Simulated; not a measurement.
**PtSe2 (Sudovikovite): the effect of functional**

The system is PtSe2 (Sudovikovite).

```xyz
3
Lattice="3.7487 0.0000 0.0000 -1.8743 3.2464 0.0000 0.0000 0.0000 5.0955" Properties=species:S:1:pos:R:3 pbc="T T T"
Pt    0.0000    0.0000    0.0000
Se    1.8743    1.0821    3.8216
Se    0.0000    2.1643    1.2739
```

The cell isn't the ideal one: volume scaled by 1.02.

Alike in all runs:

- Program: an electronic-structure code
- Task: single point
- Potentials or basis: all-electron LAPW, scalar-relativistic
- Cutoff: 288 eV (chosen from the basis error)
- Basis error allowed: 0.002 eV/atom
- k mesh: 8 × 8 × 5
- Occupations: fermi-dirac, width 0.05 eV
- Spin: no spin polarisation

```tsv
functional	pressure (GPa)	largest force (eV/Å)
LDA	-3.0	0.04
PBEsol	-0.5	0.09
r2SCAN	?	?
```

Problem. What does the run with functional r2SCAN give?

Solution. Pressure 2.2 GPa; largest force 0.13 eV/Å.

Wall times with 3 atoms in the input: LDA single point, 14 s; PBEsol single point, 15 s; r2SCAN single point, 16 s. They ran on 2 threads of Intel Xeon Platinum 8375C (Ice Lake). This isn't a like-for-like benchmark. The hosts were shared with other jobs. The program was a development build.
